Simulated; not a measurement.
# LaAlGe (I4_1md): zero-pressure volume and bulk modulus with RPBE

The task here is to estimate one member of a computed series from the others.

Program: an electronic-structure code. Level of theory: DFT RPBE, scalar-relativistic, plane waves, PAW. These are calculated values, not measurements.

### Starting point

The structure is tetragonal, space group I4_1md (No. 109). Conventional cell: a = 4.338 Å, b = 4.338 Å, c = 14.811 Å, α = 90.00°, β = 90.00°, γ = 90.00°. La (site symmetry 2mm) is surrounded by 6 Al at 3.28 to 3.31 Å and 6 Ge at 3.29 to 3.30 Å. Al (site symmetry 2mm) has 3 Ge at 2.47 to 2.50 Å in its first shell of neighbours. Ge (site symmetry 2mm) has 3 Al at 2.47 to 2.50 Å in its first shell of neighbours.

Structure file:

```
CELL_PARAMETERS angstrom
-2.16921 2.16921 7.40570
2.16921 -2.16921 7.40570
2.16921 2.16921 -7.40570
ATOMIC_POSITIONS crystal
La 0.74920 0.74920 0.00000
La 0.49920 0.99920 0.50000
Al 0.33289 0.33289 0.00000
Al 0.08289 0.58289 0.50000
Ge 0.16621 0.16621 0.00000
Ge 0.91621 0.41621 0.50000
```

An earlier run on this cell at PBE gave 1.38 GPa at 23.232 Å³/atom (8×8×8 mesh), a metal on this mesh.

Set-up of the first run:

File input.yaml:

```yaml
crystal:
  lattice:
    - [-2.1692139141, 2.1692139141, 7.4057021405]
    - [2.1692139141, -2.1692139141, 7.4057021405]
    - [2.1692139141, 2.1692139141, -7.4057021405]
  atoms:
    - { symbol: La, position: [0.749202004, 0.749202004, 0.0] }
    - { symbol: La, position: [0.499202004, -0.000797996, 0.5] }
    - { symbol: Al, position: [0.3328873258, 0.3328873258, 0.0] }
    - { symbol: Al, position: [0.0828873258, 0.5828873258, 0.5] }
    - { symbol: Ge, position: [0.1662106702, 0.1662106702, 0.0] }
    - { symbol: Ge, position: [0.9162106702, 0.4162106702, 0.5] }
basis:
  ecutwfc: 420
  ecutrho_ratio: 4
kpoints:
  mp_grid: { grid: [8, 8, 8] }
hamiltonian:
  xc: rpbe
scf:
  occupations: { method: gaussian, width: 0.05 }
output:
  forces: true
  stress: true
  eigenvalues: true
relax:
  f_tol: 0.02
  max_steps: 40
  cell: { stress_tol: 0.2, fix: [volume] }
```

Command:

```bash
$ dft run input.yaml --threads 8 --pin off --max-ram 12288MiB --backend cpu --events-out ev --progress --plain --runs-dir out
```

Steps of the session up to this table: At the given cell; Stepping to 23.717 Å³/atom; Stepping to 24.256 Å³/atom; Volume × 0.98 of the new zero; Volume × 1.02 of the new zero; Volume × 0.96 of the new zero; Volume × 1.04 of the new zero.

One table of the session follows, with a row left open; its other results are not shown here.

It belongs to the step «Energy and pressure against volume». 

| volume (Å³/atom) | energy (meV/atom) | pressure (GPa) |
| --- | --- | --- |
| 23.286 | 8.55 | 2.93 |
| 23.771 | 2.06 | 1.39 |
| 24.256 | 0.00 | 0.03 |
| 24.741 | ? | ? |
| 25.226 | 7.02 | -2.21 |

Q: Estimate the row for volume (Å³/atom) = 24.741 from the others.

Worked estimate for «energy (meV/atom)». A straight line through the neighbours (24.256, 0.00) and (25.226, 7.02) gives 0.00 + (7.02 − 0.00) × (24.741 − 24.256) / (25.226 − 24.256) = 3.51; a parabola fitted to 3 rows on both sides gives 1.65.

As computed: energy (meV/atom): 1.83; pressure (GPa): -1.17. In «energy (meV/atom)» the line misses by +1.68 and the parabola by -0.18.

Wall-clock times with 6 atoms in the input, where recorded: RPBE fixed-volume relaxation (7 runs), 9.8 to 21 s each; PBE fixed-volume relaxation, 24 s. They ran on 8 threads of Arm Neoverse V1. The times give a sense of scale, and aren't a controlled comparison. The hosts were shared, and the program was a development build.
